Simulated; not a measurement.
**Te2Ru: properties at the relaxed cell**

The task here is to estimate one member of a computed series from the others.

Computed with an electronic-structure code (DFT LDA, scalar-relativistic, plane waves, PAW, unless a step's input says otherwise).

1 further run of the same task is left out (set aside as unsound or not needed). Runs told in other sessions of the task aren't counted.

## The system as given

Symmetry: Pnnm, No. 58, orthorhombic system. The conventional cell has a = 5.235 Å, b = 6.347 Å, c = 3.992 Å, α = 90.00°, β = 90.00°, γ = 90.00°. Te (site symmetry m) has 3 Ru at 2.60 to 2.61 Å and 1 Te at 2.88 Å in its first shell of neighbours. Ru (site symmetry 2/m) has 6 Te at 2.60 to 2.61 Å in its first shell of neighbours.

Coordinates:

```
Te Ru
1.0
     5.23493    0.00000    0.00000
     0.00000    6.34709    0.00000
     0.00000    0.00000    3.99240
Te Ru
4 2
Direct
  0.22193 0.36574 0.00000
  0.77807 0.63426 0.00000
  0.72193 0.13426 0.50000
  0.27807 0.86574 0.50000
  0.00000 0.00000 0.00000
  0.50000 0.50000 0.50000
```

This cell was relaxed beforehand with the same method: volume 22.11 Å³/atom, gap on the mesh 0.31 eV.

The first run:

File input.yaml:

```yaml
crystal:
  lattice:
    - [5.18204809, 0.0, 0.0]
    - [0.0, 6.2829730324, 0.0]
    - [0.0, 0.0, 3.9520719378]
  atoms:
    - { symbol: Te, position: [0.2219275619, 0.365742251, 0.0] }
    - { symbol: Te, position: [0.7780724381, 0.634257749, 0.0] }
    - { symbol: Te, position: [0.7219275619, 0.134257749, 0.5] }
    - { symbol: Te, position: [0.2780724381, 0.865742251, 0.5] }
    - { symbol: Ru, position: [0.0, 0.0, 0.0] }
    - { symbol: Ru, position: [0.5, 0.5, 0.5] }
basis:
  ecutwfc: 420
kpoints:
  mp_grid: { grid: [8, 6, 10] }
hamiltonian:
  xc: lda
scf:
  occupations: { method: gaussian, width: 0.02 }
output:
  forces: true
  stress: true
  eigenvalues: true
relax:
  adjacent_minimum: "off"
  f_tol: 0.01
  max_steps: 30
  cell: { stress_tol: 0.1, fix: [volume] }
```

Command:

```bash
$ dft run input.yaml --threads 1 --pin off --max-ram 2560MiB --backend cpu --events-out ev --progress --plain --runs-dir out
```

Steps of the session up to this table: Volume × 0.97; The cell scaled to 1.03 of its volume; Volume × 0.94; The cell scaled to 1.06 of its volume.

One of the session's tables, all rows but one given; the rest of the session is left out.

It belongs to the step «Equation of state». 

```
volume (Å³/atom)  energy above the lowest point (meV/atom)  pressure (GPa)  gap on the mesh (eV)
          20.782                                      36.1            9.28                  0.39
          21.446                                         ?               ?                     ?
          22.109                                       0.0           -0.01                  0.31
          22.772                                       7.6           -3.55                  0.27
          23.436                                      28.6           -6.51                  0.23
```

Estimate the missing values for volume (Å³/atom) = 21.446.

Worked estimate for «energy above the lowest point (meV/atom)». A straight line through the neighbours (20.782, 36.1) and (22.109, 0.0) gives 36.1 + (0.0 − 36.1) × (21.446 − 20.782) / (22.109 − 20.782) = 18.0; a parabola fitted to 3 rows on both sides gives 9.5.

The run gave: energy above the lowest point (meV/atom): 8.5; pressure (GPa): 4.23; gap on the mesh (eV): 0.35. In «energy above the lowest point (meV/atom)» the line misses by +9.5 and the parabola by +1.0.

Wall times with 6 atoms in the input, where recorded: LDA fixed-volume relaxation (4 runs), 3.2 to 3.4 min each; LDA cell relaxation, 5.3 min. They ran on one thread of Arm Neoverse V2. The times give a sense of scale, and aren't a controlled comparison. The hosts were shared, and the program was a development build.
